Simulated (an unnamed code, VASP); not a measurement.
# One calculation of FeSi2 (Linzhiite), two programs

Contents of INCAR:

```
PREC     = Accurate       # precision mode
ENCUT    = 520            # plane-wave cutoff, eV
EDIFF    = 1E-7           # SCF threshold, eV
ISMEAR   = -1             # smearing method
SIGMA    = 0.05           # smearing width, eV
LREAL    = F              # projectors in reciprocal space
LASPH    = T              # aspherical terms in the spheres
NELM     = 100            # most SCF steps
ALGO     = Normal         # electronic algorithm
ISIF     = 2              # what is computed and relaxed
LWAVE    = F              # write WAVECAR
LCHARG   = F              # write CHGCAR
ISPIN    = 2              # spin polarisation
MAGMOM   = 3 0 0          # initial moments
LORBIT   = 11             # projections on sites
LMAXMIX  = 4              # l up to which the mixer works
GGA      = PE             # functional
NBANDS   = 19             # bands
```

The input KPOINTS:

```
regular mesh
0
Gamma
  10 10 5
```

Contents of POSCAR:

```
FeSi2
1.0
    2.6840000000      0.0000000000      0.0000000000
    0.0000000000      2.6840000000      0.0000000000
    0.0000000000      0.0000000000      5.1280000000
Fe Si
1 2
Direct
    0.0000000000      0.0000000000      0.0000000000
    0.5000000000      0.5000000000      0.7300000000
    0.5000000000      0.5000000000      0.2700000000
```

File input.yaml:

```yaml
crystal:
  lattice:
    - [2.684, 0.0, 0.0]
    - [0.0, 2.684, 0.0]
    - [0.0, 0.0, 5.128]
  atoms:
    - { symbol: Fe, position: [0.0, 0.0, 0.0], spin: 3.0 }
    - { symbol: Si, position: [0.5, 0.5, 0.73] }
    - { symbol: Si, position: [0.5, 0.5, 0.27] }
hamiltonian:
  xc: pbe
  pseudopotentials: { kind: paw }
magnetization:
  spin_polarized: true
kpoints:
  mp_grid: { grid: [10, 10, 5] }
scf:
  occupations: { method: fermi_dirac, width: 0.05 }
output:
  forces: true
  stress: true
  eigenvalues: true
  write_density: true
  write_potential: true
  elf: true
  volumetric_format: npy
```

Alike in both runs: task single point; functional PBE; k mesh 10 × 10 × 5; occupations fermi-dirac, width 0.05 eV; collinear spin, ferromagnetic start.

|  | VASP | unnamed code |
| --- | --- | --- |
| version | VASP 6.6.1 | unnamed code |
| potentials or method | VASP PAW PBE potentials, release 64 (Fe, Si) | unnamed-code PAW |
| plane-wave cutoff (eV) | 520 | 420 |
| valence electrons in the cell | 16 | 24 |

```csv
,VASP,unnamed code,unnamed code less VASP
gap on the k mesh at the Fermi level (eV),none,none,-
pressure (GPa),3.7,3.6,-0.09
largest component of the traceless stress (GPa),1.58,1.57,-0.011
rms of the force components (eV/Å),0.226,0.218,-0.0079
net moment per atom (μB),0.03,0.03,+0.001
size of the moment on the site where the two differ most (μB),0.09,0.10,+0.004
```

Site moments also hang on the region over which each program counts them. Atom by atom the forces differ by 0.008 eV/Å (rms over components). A gap of «none» marks a metal or a gap that the smearing closes. The two sets of potentials don't hold the same shells in valence.

Caveats: the starting moments weren't kept (unnamed code).

Run times:

|  | VASP | unnamed code |
| --- | --- | --- |
| wall time | not given | 5.8 s |
| run on | 1 core | 2 threads |
| processor | Intel Xeon Platinum 8488C (Sapphire Rapids) | Arm Neoverse V1 |
| launch command | `mpirun -np 1 vasp_std > vasp.out` | `dft run input.yaml --threads 2 --pin off --max-ram 5120MiB --backend cpu --events-out ev --progress --plain --runs-dir out` |

Each run was timed once on a shared host, so it is rough. A time includes anything else that the run computed. The unnamed code was a development build.
